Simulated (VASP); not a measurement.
# BaO2 (I4/mmm) in VASP: settings compared

Aim: see how the results for BaO2 move with the level of theory and the settings. Levels: revTPSS, MS2, PBE, LDA. Tasks: band structure.

Everything below comes from runs of VASP 6.6.1. Logs are shortened: lines on timing, memory, paths and dates and some standing lists are left out, and cuts for length are marked.

## Step 1: The structure

The structure is tetragonal, space group I4/mmm (No. 139). The conventional cell has a = 3.802 Å, b = 3.802 Å, c = 6.779 Å, α = 90.00°, β = 90.00°, γ = 90.00°. Ba (site symmetry 4/mmm) has 10 O at 2.65 to 2.79 Å as nearest neighbours. O (site symmetry 4mm) is surrounded by 1 O at 1.48 Å.

## Step 2: Band structure, revTPSS

The input, INCAR:

```
PREC     = Accurate       # precision mode
ENCUT    = 520            # plane-wave cutoff, eV
EDIFF    = 1E-6           # SCF threshold, eV
ISMEAR   = -1             # smearing method
SIGMA    = 0.05           # smearing width, eV
LREAL    = False          # projectors in reciprocal space
LASPH    = True           # aspherical terms in the spheres
NELM     = 100            # most SCF steps
ALGO     = Normal         # electronic algorithm
ISIF     = 2              # what is computed and relaxed
LWAVE    = False          # write WAVECAR
LCHARG   = False          # write CHGCAR
METAGGA  = RTPSS          # meta-GGA
LMIXTAU  = True         
NBANDS   = 18             # bands
```

The input, KPOINTS:

```
Automatic mesh
0
Gamma
  10 10 10
```

The input, POSCAR:

```
BaO2
1.0
   -1.9008000000      1.9008000000      3.3893000000
    1.9008000000     -1.9008000000      3.3893000000
    1.9008000000      1.9008000000     -3.3893000000
Ba O
1 2
Direct
    0.0000000000      0.0000000000      0.0000000000
    0.6093000000      0.6093000000      0.0000000000
    0.3907000000      0.3907000000      0.0000000000
```

The input, KPOINTS_OPT:

```
path GXYSGZS1NPY1Z,XP
10
line-mode
reciprocal
 0.0000000000  0.0000000000  0.0000000000  G
 0.0000000000  0.0000000000  0.5000000000  X

 0.0000000000  0.0000000000  0.5000000000  X
-0.1572616499  0.1572616499  0.5000000000  Y

-0.1572616499  0.1572616499  0.5000000000  Y
-0.3286308249  0.3286308249  0.3286308249  S

-0.3286308249  0.3286308249  0.3286308249  S
 0.0000000000  0.0000000000  0.0000000000  G

 0.0000000000  0.0000000000  0.0000000000  G
 0.5000000000  0.5000000000 -0.5000000000  Z

 0.5000000000  0.5000000000 -0.5000000000  Z
 0.3286308249  0.6713691751 -0.3286308249  S1

 0.3286308249  0.6713691751 -0.3286308249  S1
 0.0000000000  0.5000000000  0.0000000000  N

 0.0000000000  0.5000000000  0.0000000000  N
 0.2500000000  0.2500000000  0.2500000000  P

 0.2500000000  0.2500000000  0.2500000000  P
 0.5000000000  0.5000000000 -0.1572616499  Y1

 0.5000000000  0.5000000000 -0.1572616499  Y1
 0.5000000000  0.5000000000 -0.5000000000  Z

 0.0000000000  0.0000000000  0.5000000000  X
 0.2500000000  0.2500000000  0.2500000000  P
```

Potentials or basis: VASP PAW PBE potentials, release 64 (Ba_sv, O).

Launch:

```bash
$ cat potpaw_PBE.64/Ba_sv/POTCAR potpaw_PBE.64/O/POTCAR > POTCAR
$ mpirun -np 1 vasp_std > vasp.out
```

OUTCAR:

```text
PREC = Accurate
   ENCUT = 520
   EDIFF = 1E-6
   ISMEAR = -1
   LREAL = False
   LASPH = True
   NELM = 100
   ISIF = 2
   METAGGA = RTPSS

 ion  position               nearest neighbor table
   1  0.000  0.000  0.000-   2 2.65   3 2.65   2 2.79   2 2.79   2 2.79   3 2.79   3 2.79   3 2.79
                             2 2.79   3 2.79
   2  0.609  0.609  0.000-   3 1.48   1 2.65   1 2.79   1 2.79   1 2.79   1 2.79
   3  0.391  0.391  0.000-   2 1.48   1 2.65   1 2.79   1 2.79   1 2.79   1 2.79

  LATTYP: Found a body centered tetragonal cell.
 ALAT       =     3.8016000000
 C/A-ratio  =     1.7830913300

  Lattice vectors:

 A1 = (  -1.9008000000,   1.9008000000,   3.3893000000)
 A2 = (   1.9008000000,  -1.9008000000,   3.3893000000)
 A3 = (   1.9008000000,   1.9008000000,  -3.3893000000)

Analysis of symmetry for initial positions (statically):
=====================================================================
 Subroutine PRICEL returns:
 Original cell was already a primitive cell.

 Routine SETGRP: Setting up the symmetry group for a
 body centered tetragonal supercell.

 Subroutine GETGRP returns: Found 16 space group operations
 (whereof 16 operations were pure point group operations)
 out of a pool of 16 trial point group operations.

The static configuration has the point symmetry D_4h.

Analysis of symmetry for dynamics (positions and initial velocities):
=====================================================================
 Subroutine PRICEL returns:
 Original cell was already a primitive cell.

 Routine SETGRP: Setting up the symmetry group for a
 body centered tetragonal supercell.

 Subroutine GETGRP returns: Found 16 space group operations
 (whereof 16 operations were pure point group operations)
 out of a pool of 16 trial point group operations.

The dynamic configuration has the point symmetry D_4h.

 Subroutine INISYM returns: Found 16 space group operations
 (whereof 16 operations are pure point group operations),
 and found     1 'primitive' translations

----------------------------------------------------------------------------------------

                                     Primitive cell

  volume of cell :      48.9827

  direct lattice vectors                    reciprocal lattice vectors
    -1.900800000  1.900800000  3.389300000     0.000000000  0.263047138  0.147523087
     1.900800000 -1.900800000  3.389300000     0.263047138  0.000000000  0.147523087
[... 82 lines left out ...]
   LNONCOLLINEAR =      F non collinear calculations
   LSORBIT =      F    spin-orbit coupling
   LASPH  =      T    aspherical Exc in radial PAW
   ENCUT  =  520.0 eV  38.22 Ry    6.18 a.u.   8.04  8.04  8.04*2*pi/ulx,y,z
   NELM   =    100;   NELMIN=  2; NELMDL= -5     # of ELM steps
   EDIFF  = 0.1E-05   stopping-criterion for ELM
   LREAL  =      F    real-space projection
   EDIFFG = 0.1E-04   stopping-criterion for IOM
   NSW    =      0    number of steps for IOM
   IBRION =     -1    ionic relax: 0-MD 1-quasi-New 2-CG
   NFREE  =      0    steps in history (QN), initial steepest desc. (CG)
   ISIF   =      2    stress and relaxation
   ISYM   =      2    0-nonsym 1-usesym 2-fastsym
   POTIM  = 0.5000    time-step for ionic-motion
   TEBEG  =    0.0;   TEEND  =   0.0 temperature during run
   PSTRESS=    0.0 pullay stress
   NELECT =      22.0000    total number of electrons
   NUPDOWN=      -1.0000    fix difference up-down
   EMIN   =  10.00;   EMAX   =-10.00  energy-range for DOS
   EFERMI =   0.00;   METHOD = LEGACY
   ISMEAR =    -1;   SIGMA  =   0.05  broadening in eV -4-tet -1-fermi 0-gaus
   EFERMI_NEDOS =   21; number of points for ismear=-14 and -15
   IALGO  =     38    algorithm
   IMIX   =      4    mixing-type and parameters
     AMIX     =   0.40;   BMIX     =  1.00
     AMIX_MAG =   1.60;   BMIX_MAG =  1.00
  volume/ion in A,a.u.               =      16.33       110.18
  Fermi-wavevector in a.u.,A,eV,Ry     =   1.253723  2.369192 21.385913  1.571820
  Thomas-Fermi vector in A             =   2.387562
   LORBIT       =      0    0 simple, 1 ext, 2 COOP (PROOUT), +10 PAW based schemes
   METAGGA = RTPSS    functional components
   LHFCALC =     F    Hartree Fock is set to
   AEXX    =    0.0000 exact exchange contribution
   IVDW    =     0    specifies the selected vdW correction
   LEPSILON=     F    determine dielectric tensor
   LRPA    =     F    only Hartree local field effects (RPA)
 non-spin polarized calculation
  energy-cutoff  :      520.00
  volume of cell :       48.98
 maximum number of plane-waves:      1331
   NGX = 17   NGY = 17   NGZ = 17

 number of electron      21.9999997 magnetization

 Free energy of the ion-electron system (eV)
  ---------------------------------------------------
  ext. energy  EPLUGINS =         0.00000000
  ---------------------------------------------------
  free energy    TOTEN  =         1.83107906 eV

  energy without entropy =        1.83107906  energy(sigma->0) =        1.83107906

 E-fermi :   3.5039     XC(G=0): -10.3645

 val. band max:        2.3663641631   @ k =   0.5000   0.5000   0.5000
 cond. band min:       4.5221967840   @ k =   0.5000   0.5000   0.5000
 fundamental gap:      2.1558326209
 Fermi energy:         3.5038597690

 k-point     1 :       0.0000    0.0000    0.0000
  band No.  band energies     occupation
      1     -24.1700      2.00000
      2     -18.7631      2.00000
      3     -12.6213      2.00000
      4      -8.7405      2.00000
      5      -8.7262      2.00000
      6      -8.7262      2.00000
[... 481 lines left out ...]
      5      -9.2262      2.00000
      6      -8.8599      2.00000
[... 10 lines left out ...]
     17      12.3096      0.00000
     18      14.2495      0.00000

 [... further k-points ...]
[... 5 lines left out ...]
  --------------------------------------------------------------------------------------
  -------------------------------------------------------------------------------------
  Total        0.6307456      0.6307456      1.7448174      0.0000000      0.0000000      0.0000000
  in kB       20.6310788     20.6310788     57.0712921      0.0000000      0.0000000      0.0000000
  external PRESSURE =      32.7778166 kB  Pullay stress =       0.0000000 kB

 VOLUME and BASIS-vectors are now :
 -----------------------------------------------------------------------------
  energy-cutoff  :      520.00
  volume of cell :       48.98
      direct lattice vectors                 reciprocal lattice vectors
    -1.900800000  1.900800000  3.389300000     0.000000000  0.263047138  0.147523087
     1.900800000 -1.900800000  3.389300000     0.263047138  0.000000000  0.147523087
     1.900800000  1.900800000 -3.389300000     0.263047138  0.263047138  0.000000000

 POSITION                                       TOTAL-FORCE (eV/Angst)
 -----------------------------------------------------------------------------------
      0.00000      0.00000      0.00000        -0.000000     -0.000000     -0.000000
      0.00000      0.00000      4.13020        -0.000000     -0.000000      0.514542
      0.00000      0.00000      2.64840         0.000000      0.000000     -0.514542
 -----------------------------------------------------------------------------------
    total drift:                                0.000000      0.000000     -0.000000

  FREE ENERGIE OF THE ION-ELECTRON SYSTEM (eV)
  ---------------------------------------------------
  free  energy   TOTEN  =         1.8310790605 eV

  energy  without entropy=        1.8310790605  energy(sigma->0) =        1.83107906
```

Run time: 3.3 min. Hardware: 1 thread of Intel Xeon 6975P-C (Granite Rapids), shared host; peak memory 0.27 GiB.

What came out:

```
Free energy             : 1.8311 eV
Pressure                : 3.3 GPa
Largest force           : 0.515 eV/Å
Band gap on the k mesh  : 2.16 eV, direct
Band gap along the path : 2.16 eV, direct
```

Forces on the atoms (eV/Å):
```
Ba   0.000  0.000  0.000
O    0.000  0.000  0.515
O    0.000  0.000 -0.515
```

Levels at the corners of the path, in eV from the valence-band top:
```tsv
point	band 9	band 10	band 11	band 12	band 13	band 14
Γ	-3.55	-1.20	-1.20	3.38	4.79	5.70
X	-3.18	-2.36	-0.25	5.39	6.51	6.86
X	-3.18	-2.36	-0.25	5.39	6.51	6.86
Y	-3.35	-1.61	-0.19	5.21	6.17	6.87
Y	-3.35	-1.61	-0.19	5.21	6.17	6.87
S	-4.38	-0.30	-0.18	4.58	4.87	5.93
S	-4.38	-0.30	-0.18	4.58	4.87	5.93
Γ	-3.55	-1.20	-1.20	3.38	4.79	5.70
Γ	-3.55	-1.20	-1.20	3.38	4.79	5.70
Z	-3.53	0.00	0.00	2.16	4.79	6.13
Z	-3.53	0.00	0.00	2.16	4.79	6.13
S1	-4.38	-0.30	-0.18	4.58	4.87	5.93
S1	-4.38	-0.30	-0.18	4.58	4.87	5.93
N	-4.67	-0.47	-0.34	3.39	5.16	6.19
N	-4.67	-0.47	-0.34	3.39	5.16	6.19
P	-3.31	-1.22	-1.22	3.88	6.67	6.67
P	-3.31	-1.22	-1.22	3.88	6.67	6.67
Y1	-3.35	-1.61	-0.19	5.21	6.17	6.87
Y1	-3.35	-1.61	-0.19	5.21	6.17	6.87
Z	-3.53	0.00	0.00	2.16	4.79	6.13
X	-3.18	-2.36	-0.25	5.39	6.51	6.86
P	-3.31	-1.22	-1.22	3.88	6.67	6.67
```

Caveat: the PAW data sets were made with another functional, which shifts forces and pressure a little; spin-orbit coupling is left out, which moves the levels of the heavy elements.

(Continued in part 2 of 3.)
